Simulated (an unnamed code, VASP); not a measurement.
## Si54HC54 (start site: H_i (antibonding, by C)): VASP beside the unnamed code

Wanted: the spread between two codes on one cell, functional and k mesh. The cell is taken from a series of runs on this material, whose earlier steps may have relaxed, scaled, displaced or heated it; both programs get it as it stands.

Main program and level: unnamed code; plane waves, with VASP 6.6.1 beside it; r2SCAN.

### 1. The structure

The cell holds 109 atoms: 54 Si, 54 C and 1 H. Its edges and angles: a = 9.236 Å, b = 9.236 Å, c = 15.108 Å, α = 90.0°, β = 90.0°, γ = 120.0°. It derives from SiC (SiC (P6_3mc)). Nearest the centre at fractional (0.491, 0.509, 0.566): H109 at 1.07 Å, C83 at 1.20 Å, Si53 at 1.90 Å, Si29 at 1.91 Å, C89 at 2.28 Å, C65 at 2.28 Å, C81 at 2.32 Å, Si27 at 2.40 Å.

### 2. The unnamed code: single point, r2SCAN

The unnamed code runs on its PAW soft_1 files.

With cell and atoms fixed, the geometry can't cause a difference; cores, projectors, grids and the points listed under the comparison can.

Input file input.yaml:

```yaml
crystal:
  checkpoint: "../qm1_M2.relax.run"
  host: checkpoint
basis:
  ecutwfc: 500
  xc_grid: 2
hamiltonian:
  xc: r2scan
  pseudopotentials: { kind: paw, paw: { folder: soft_1 } }
kpoints:
  mp_grid: { grid: [2, 2, 2], shift: [0.5, 0.5, 0.5] }
scf:
  occupations: { method: fermi_dirac, width: 0.01 }
  max_iter: 60
output:
  forces: true
  eigenvalues: true
  charged_corrections: { defect_position: [0.490717, 0.509283, 0.565909] }
checkpoint:
  read: "../qm1_M2.relax.run"
  write: "../qm1_M2.point_neutral.run"
  compress: false
  write_wavefunctions: false
  write_every: 100000
magnetization:
  spin_polarized: true
  initial_magnetization: 1
  spin_locking: { lock_magnetization: hard }
```

Run with:

```bash
dft run input.yaml --threads 4 --pin off --max-ram 15073MiB --backend cpu --events-out ev --progress --plain --runs-dir out
```

Numbers of over 12 decimals in the logs are rounded to 6 here.

Log:

```text
Warning: This run holds its total moment fixed (magnetization.spin_locking.lock_magnetization: hard) and mixes its density by anderson or broyden (scf.mixing.algorithm, typed or taken by auto). Slabs with a fixed moment have converged under broyden above another state at the same moment, at the default mixing steps and at smaller ones, and under scf.lower_state_search: standard, light or off a state that such a mixer [...]
checkpoint.read: neither the saved density nor the saved orbitals are used: the state is of another total charge, and does not settle where this run's electrons and spins go. The run starts from its atoms. Which states do: the manual's quickstart, A charge series.
crystal.checkpoint: the structure is that of <dir>, a `relax` run, at its step 20: its result, under r2scan at a charge of -1 e; 109 atoms read, 0 with a starting moment; this deck's charge is 0 e; no density is read with it (checkpoint.read); crystal.structure_sha256 for this input is
Engine: dft, aarch64-unknown-linux-gnu
Pseudopotentials: kind: paw
Pseudopotential: Si, paw, valence charge 4, recommended cutoff 500 eV (meta_gga), soft_1/Si.paw
Pseudopotential: C, paw, valence charge 4, recommended cutoff 500 eV (meta_gga), soft_1/C.paw
Pseudopotential: H, paw, valence charge 1, recommended cutoff 500 eV (meta_gga), soft_1/H.paw
Functional definition: r2SCAN
  parameter k0 = 0.174
  parameter k1 = 0.065
  parameter a1 = 4.9479
  exchange = r2scan_x(k0 = k0, k1 = k1, a1 = a1)
  correlation = r2scan_c
Crystal: 109 atoms, lattice volume = 1116.095 Å³
Basis set: ecut = 500 eV, 28399 PW (Γ), exchange–correlation on 144×144×240 points (8 copies of the dense FFT grid, shifted against one another)
Bands: 326, of which v1, the nominal top of the filled ones, is band 217 counted from 1 (216 counted from 0)
Symmetry: 1 space group operations
Space group: P1 (ITA 1), of the structure as read, at distance tolerance 1.0e-4 Å
Magnetic group: BNS 1.1 (UNI 1), of the structure as read, at distance tolerance 1.0e-4 Å
k-points: 4 of 8 (time reversal used)
Non-local potential: Si, projectors of the file, l = 0: 2, l = 1: 2, l = 2: 1
Non-local potential: C, projectors of the file, l = 0: 2, l = 1: 2, l = 2: 1
Non-local potential: H, projectors of the file, l = 0: 2, l = 1: 1
PAW form: soft (Blöchl's): semilocal exchange-correlation on the pseudo side does not see the compensation charge
PAW frozen core: Si, regenerated for the run's functional (the file was generated under x = pbe(κ = 0.804, μ = 0.219515), c = pbe(β = 0.066725))
PAW frozen core: C, regenerated for the run's functional (the file was generated under x = pbe(κ = 0.804, μ = 0.219515), c = pbe(β = 0.066725))
PAW one-centre angular grid: Si, 302 points (default); XC on 160 Gauss nodes
PAW one-centre angular grid: C, 302 points (default); XC on 219 of its mesh's 2255 points in the sphere
PAW one-centre angular grid: H, 302 points (default); XC on 160 Gauss nodes
Initial density: superposition of atomic densities (chi_scale 0.1, normalization cell)
Starting moments: Σ|m| = 1 μB on 109 of 109 sites
Initial wavefunctions: pseudopotential atomic-orbital guess
Functional: x = r2scan, c = r2scan; τ floored in thin density (d = 2e-4 eV/Å³)
SCF iter   1: F=—  HF=-48218.640506 eV  |F-HF|=—  |Δ(HF+E_count)|=         —  Δρ=7.28e-2 (↑7.24e-2 ↓7.28e-2)  dr2=2.90e2  dr2_τ=7.64e0  dr2_m=5.53e-2  M=1.000 μB ∫|m|=1.004 μB  β_m=1.20  ethr=3.10e-3  ⟨swp⟩=6.0  Hψ=12034  notcnv=0  defer=582
preconditioner: auto → Resta (q_TF=auto, 2.330 Å⁻¹)  ε∞=3.9  [insulator: Δε(μ)=0.742 eV  Ē_g=13.676 eV  σ=0.010 eV  W_gap=1.00  n_scr=244 (ndim 8)  ℏωp=23.1 eV  f_vac=0.000  D(μ)=0.00/eV (n_scr^D=0)  ε∞_Penn≈3.9]
spin=Collinear: Resta preconditioning applied to the charge; magnetization (m = ρ↑ − ρ↓) channel mixes plain (no charge-response kernel on spin).
SCF iter   2: F=—  HF=-48161.337269 eV  |F-HF|=—  |Δ(HF+E_count)|=    5.73e1  Δρ=4.24e-2 (↑4.24e-2 ↓4.24e-2)  dr2=9.56e1  dr2_τ=3.94e-1  dr2_m=1.49e-3  M=1.000 μB ∫|m|=1.098 μB  β_m=1.20  ethr=3.10e-3  ⟨swp⟩=3.0  Hψ=4806  notcnv=0  defer=832  κ⁻¹=1.0e0(r=1)
SCF iter   3: F=—  HF=-48143.482550 eV  |F-HF|=—  |Δ(HF+E_count)|=    1.79e1  Δρ=1.59e-2 (↑1.59e-2 ↓1.59e-2)  dr2=7.94e0  dr2_τ=3.62e-2  dr2_m=9.45e-4  M=1.000 μB ∫|m|=1.176 μB  β_m=1.20  ethr=3.10e-3  ⟨swp⟩=3.0  Hψ=4192  notcnv=0  defer=832  κ⁻¹=6.2e-2(r=2)
[...]
k-point 2 ↑: bands = [... 213 lower, 9.1335, 9.1625, 9.3430, 11.0201, 12.1339, 12.3331, 12.7045, 12.7286, ... 105 higher]
  k-point 3 ↓: bands = [... 213 lower, 9.1401, 9.1788, 9.3506, 11.9540, 12.1004, 12.4863, 12.7388, 12.8351, ... 105 higher]
```

Elapsed: 7.2 min, on 4 threads of Arm Neoverse V2, shared host; peak memory 9 GiB.

### 3. VASP: single point, r2SCAN

The same cell, functional, mesh and smearing now go to VASP, with its own data sets.

Lines of VASP's logs that name or quote its potential files are left out.

Input file INCAR:

```
SYSTEM = Si54HC54
PREC = Accurate
ENCUT = 580
EDIFF = 1E-06
NELM = 200
ISMEAR = -1
SIGMA = 0.01
LREAL = Auto
ALGO = Normal
METAGGA = R2SCAN
LASPH = .TRUE.
NBANDS = 292
ISPIN = 2
MAGMOM = 0 0 0 0 0 0 0 0 0 0 0 0 0 0 0 0 0 0 0.01 0 0 0 0 0 0.01 0 0.07 0 0 0 0 0 0 0 0 0 0 0 0 0 0 0 0.01 0 0 0 0 0 0 0 0 0 0 0 -0 0 0 0 0 0 0 0 0 0 0 0 0.01 0 0 0 0 0 0.01 0 0.01 0 0 -0 0.01 -0 0.01 0 0.01 -0 0.01 0 0 0 0 0 0 0 0 0 -0 0 0.01 -0 0.01 0 0 -0 0.01 -0 0 0 0 0 0
LORBIT = 11
LWAVE = .FALSE.
LCHARG = .FALSE.
ISIF = 2
ISYM = 0
NUPDOWN = 1
GGA_COMPAT = .FALSE.
LMIXTAU = .TRUE.
```

Input file POSCAR:

```
Si54HC54
1.0
    9.2359949282      0.0000000000      0.0000000000
   -4.6179974641      7.9986062370      0.0000000000
    0.0000000000      0.0000000000     15.1078644027
Si C H
54 54 1
Direct
    0.1114750815      0.2219394911      0.8331836395
    0.2196937102      0.1111856515      0.3312816734
    0.2214007644      0.1118780869      0.6659058963
[... 1 atom line left out ...]
    0.9985843980      0.0009097390      0.4991443125
[... 2 atom lines left out ...]
    0.2194409999      0.4461628963      0.3313345149
    0.2218261031      0.4444221169      0.6662040484
[... 1 atom line left out ...]
    0.9984690169      0.3344210953      0.4991523066
[... 3 atom lines left out ...]
    0.2221717357      0.7782629498      0.6661749803
[... 1 atom line left out ...]
    0.9987128245      0.6678925478      0.4989270581
[... 1 atom line left out ...]
    0.4447467568      0.2211144702      0.8357264377
[... 1 atom line left out ...]
    0.5557232324      0.1114264503      0.6661060833
[... 1 atom line left out ...]
    0.3320408622      0.0012133412      0.4989189970
[... 1 atom line left out ...]
    0.4448843507      0.5557320227      0.8358542150
    0.5537584692      0.4455310156      0.3311820508
    0.5562297698      0.4447791600      0.7090258935
[... 1 atom line left out ...]
    0.3270383251      0.3318945505      0.4949487170
[... 2 atom lines left out ...]
    0.5534970002      0.7800484496      0.3314026185
    0.5558113095      0.7785809844      0.6662911056
[... 1 atom line left out ...]
    0.3320267432      0.6676993268      0.4989727041
[... 5 atom lines left out ...]
    0.6652084960      0.0011287183      0.4991742831
[... 1 atom line left out ...]
    0.7797550818      0.5561077062      0.8357324277
[... 1 atom line left out ...]
    0.8890933603      0.4447314409      0.6660685977
[... 1 atom line left out ...]
    0.6673768319      0.3323524355      0.4955934115
[... 2 atom lines left out ...]
    0.8879998890      0.7795069015      0.3313367897
    0.8887037816      0.7792067231      0.6659611396
[... 1 atom line left out ...]
    0.6675334111      0.6723128280      0.4953091830
[... 3 atom lines left out ...]
    0.1114225591      0.2228542782      0.7081286295
[... 1 atom line left out ...]
    0.2215426101      0.1125746298      0.5407914039
[... 3 atom lines left out ...]
    0.1112405143      0.5556198678      0.7076779169
[... 1 atom line left out ...]
    0.2215239507      0.4449105747      0.5409714354
[... 5 atom lines left out ...]
    0.2213153451      0.7787000709      0.5412048042
[... 3 atom lines left out ...]
    0.4407293971      0.2152607877      0.7098903119
[... 1 atom line left out ...]
    0.5546688024      0.1126966321      0.5411231196
[... 2 atom lines left out ...]
    0.3288620631      0.3338581629      0.3711529701
    0.4414442366      0.5591178171      0.7102775436
[... 1 atom line left out ...]
    0.5538826033      0.4453693604      0.5236213611
[... 2 atom lines left out ...]
    0.3313452465      0.6682518694      0.3737561107
    0.4446139553      0.8891328066      0.7077117655
[... 1 atom line left out ...]
    0.5546105694      0.7781294620      0.5410421929
[... 8 atom lines left out ...]
    0.6653207406      0.3340124483      0.3716450401
    0.7855382345      0.5599999609      0.7099180141
[... 1 atom line left out ...]
    0.8872357465      0.4452649238      0.5410821817
[... 2 atom lines left out ...]
    0.6654002059      0.6702939254      0.3714068009
    0.7777124319      0.8891566304      0.7081125959
[... 1 atom line left out ...]
    0.8870986406      0.7780826846      0.5408223736
[... 1 atom line left out ...]
    0.5486523925      0.4460202504      0.5951571516
```

Input file KPOINTS:

```
Points of the shifted mesh
8
Reciprocal
 0.2500000000  0.2500000000  0.2500000000 1
 0.2500000000  0.2500000000  0.7500000000 1
 0.2500000000  0.7500000000  0.2500000000 1
 0.2500000000  0.7500000000  0.7500000000 1
 0.7500000000  0.2500000000  0.2500000000 1
 0.7500000000  0.2500000000  0.7500000000 1
 0.7500000000  0.7500000000  0.2500000000 1
 0.7500000000  0.7500000000  0.7500000000 1
```

Potentials, in the order of the species: Si, C and H (PBE family, release 64).

Run with:

```bash
export OMP_NUM_THREADS=3
mpirun -np 1 vasp_std
```

Log:

```text
[banner, memory and clock lines left out]
running    1 mpi-ranks, on    1 nodes
[...]
Offloading initialized ...    1 GPUs detected
[...]
|                                                                             |
|               ----> ADVICE to this user running VASP <----                  |
|                                                                             |
|     You enforced a specific xc type in the INCAR file but a different       |
|     [... a line on the potential file left out ...]
|     I HOPE YOU KNOW WHAT YOU ARE DOING!                                     |
|                                                                             |

 LDA part: xc-table for (None), standard interpolation
 POSCAR, INCAR and KPOINTS ok, starting setup
[...]
entering main loop
       N       E                     dE             d eps       ncg     rms          rms(c)
DAV:   1     0.123054727342E+04    0.12305E+04   -0.21812E+05  9344   0.151E+03
DAV:   2    -0.103803564968E+04   -0.22686E+04   -0.21382E+04 11360   0.257E+02
DAV:   3    -0.120249303638E+04   -0.16446E+03   -0.16260E+03 11440   0.641E+01
DAV:   4    -0.120626845991E+04   -0.37754E+01   -0.37577E+01 11280   0.105E+01
[...]
DAV:  15    -0.104417111152E+04   -0.59987E-05   -0.91020E-06 11208   0.606E-03    0.101E-02
DAV:  16    -0.104417110982E+04    0.16947E-05   -0.14093E-06  6168   0.258E-03    0.433E-03
DAV:  17    -0.104417111035E+04   -0.52449E-06   -0.70578E-07  5976   0.157E-03
   1 F= -.10441711E+04 E0= -.10441711E+04  d E =-.373798E-12  mag=     0.9979
```

Parts of OUTCAR (step 3):

```text
  energy  without entropy=    -1044.1711103454  energy(sigma->0) =    -1044.17111035

 magnetization (x)
# of ion       s       p       d       tot
------------------------------------------
    1        0.000   0.001   0.000   0.002
    2        0.000   0.000   0.000   0.000
    3        0.001   0.004   0.000   0.005
    4        0.000   0.001   0.000   0.001
    5        0.000   0.001   0.000   0.001
    6        0.000  -0.000   0.000  -0.000
[...]
107        0.001   0.000   0.000   0.001
  108        0.001   0.002   0.000   0.003
  109       -0.003   0.006   0.000   0.003
--------------------------------------------------
tot          0.081   0.292   0.000   0.373
```

The run ends at a pressure of 0.91 GPa, with forces up to 0.28 eV/Å.

### 4. Differences

Known differences besides the potentials themselves: VASP starts from the moments at which the unnamed code ended; VASP keeps PBE cores, the unnamed code makes them for the functional; the cutoff is 500 eV in the unnamed code and 580 eV in VASP (PREC = Accurate, projectors in real space); site moments are counted in spheres of each program's own size. Total energies have different zeros and are not compared.

Both answers:

```csv
quantity,unnamed code,VASP,difference
"total moment, fixed by the input (μB)",1.00,1.00,0.00
moment on Si27 (μB),0.07,0.17,-0.10
```

Forces on 10 of the 109 atoms, those with the largest forces and the largest differences (eV/Å; atoms numbered as in POSCAR):

```
atom        unnamed x, y, z           VASP x, y, z
 Si2   -0.150, 0.130, 0.210   -0.148, 0.133, 0.203
 Si4   -0.193, 0.107, 0.114   -0.191, 0.107, 0.114
Si26   -0.150, 0.097, 0.213   -0.149, 0.096, 0.207
Si27   0.078, -0.051, 0.109   0.081, -0.051, 0.119
Si28   -0.184, 0.118, 0.112   -0.184, 0.119, 0.111
Si50   -0.168, 0.095, 0.214   -0.169, 0.092, 0.208
Si52   -0.184, 0.130, 0.104   -0.183, 0.128, 0.104
 C56  0.177, -0.097, -0.118  0.179, -0.098, -0.117
 C83  -0.047, 0.026, -0.054  -0.043, 0.025, -0.127
H109   0.005, 0.002, -0.017    0.002, 0.002, 0.051
```

The forces differ by 6.0 meV/Å r.m.s., which is 8.1 % of the r.m.s. force of 0.074 eV/Å (both taken over all components). The two runs ended with unlike total or site moments, perhaps in different magnetic states; the other differences may follow from that, so they don't measure the programs' precision.

### 5. Summary of results

```
difference in moment on Si27 (single point, r2SCAN) : -0.10 μB
```

What this shows: The difference in moment on Si27 is -0.10 μB (single point, r2SCAN). The runs of the single point, r2SCAN pair ended with unlike moments, so it says little about numerical agreement. What causes the difference of the single point, r2SCAN pair stays open here. How closely two codes agree says nothing of how well the functional describes the real material.

[Lines on the potential files, build, host, timing and source positions are cut from VASP's logs without a mark.]

[Logs are printed without paths, hosts, clocks, repeated set-up lines and the standing remarks that a program may print on its own settings, such as how far it seeks lower states.]

[Hosts, paths, dates, database ids (printed as entryN), source tags and the programs' standing remarks are cut or masked in the printed files.]

[VASP runs that did not converge can be left out without a line of their own.]
